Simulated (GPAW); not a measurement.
Crystal: NiPt.

```
CELL_PARAMETERS angstrom
2.70994 0.00000 0.00000
0.00000 2.70994 0.00000
0.00000 0.00000 3.57832
ATOMIC_POSITIONS crystal
Pt 0.00000 0.00000 0.00000
Ni 0.50000 0.50000 0.50000
```

The cell comes from a database or a generator and needn't be the stable form of this composition.

```yaml
Program: GPAW 26.7.0
Task: relaxation of cell and atoms
Functional: PBEsol
Dispersion: D3
Potentials_or_basis: PAW data sets generated in the run's folder for this functional
Cutoff: 600 eV
Basis: pw
k_mesh: 7 × 7 × 5
Occupations: fermi-dirac, width 0.05 eV
Spin: collinear spin, ferromagnetic start
Starting_moments: "[0.0, 1.0] μB"
```

At the start: pressure -10.3 GPa; volume 13.14 Å³/atom.

Problem. Where does the relaxation end?

Solution. Over 8 steps the energy falls by 23.8 meV/atom and the volume is 12.59 Å³/atom (-4.2 %); space group P4/mmm (No. 123, to 0.05 Å); moment 0.91 μB per cell.

Step by step:
```tsv
step	energy change (eV)	largest force (eV/Å)	pressure (GPa)	volume (Å³)
1	0.0000	0.0000	-10.33	26.28
2	-0.0269	0.0000	-6.52	25.81
3	-0.0436	0.0000	1.13	25.02
4	-0.0443	0.0000	0.37	25.09
5	-0.0458	0.0000	-0.55	25.19
6	-0.0471	0.0000	-0.89	25.24
7	-0.0476	0.0000	-0.44	25.21
8	-0.0476	0.0000	-0.07	25.17
```

Final structure:
```cif
data_structure
_symmetry_space_group_name_H-M 'P 1'
_symmetry_Int_Tables_number 1
_cell_length_a 2.6440
_cell_length_b 2.6440
_cell_length_c 3.6012
_cell_angle_alpha 90.000
_cell_angle_beta 90.000
_cell_angle_gamma 90.000
_cell_volume 25.17
loop_
_atom_site_label
_atom_site_type_symbol
_atom_site_fract_x
_atom_site_fract_y
_atom_site_fract_z
_atom_site_occupancy
Pt1 Pt 0.00000 0.00000 0.00000 1
Ni1 Ni 0.50000 0.50000 0.50000 1
```

Caveat: each step starts from the last one's moments, so a moment once lost doesn't come back; the stock nickel data set gives pressures a few GPa off other programs; the real-space grid changes only in steps as the cell moves; pairwise dispersion overbinds metals, which lowers pressure and volume.

Run time: the PBEsol+D3 cell relaxation behind this (2 atoms in its input) took 3.1 min of wall time on one thread of Intel Xeon Platinum 8375C (Ice Lake). The host was shared, so the time is rough.
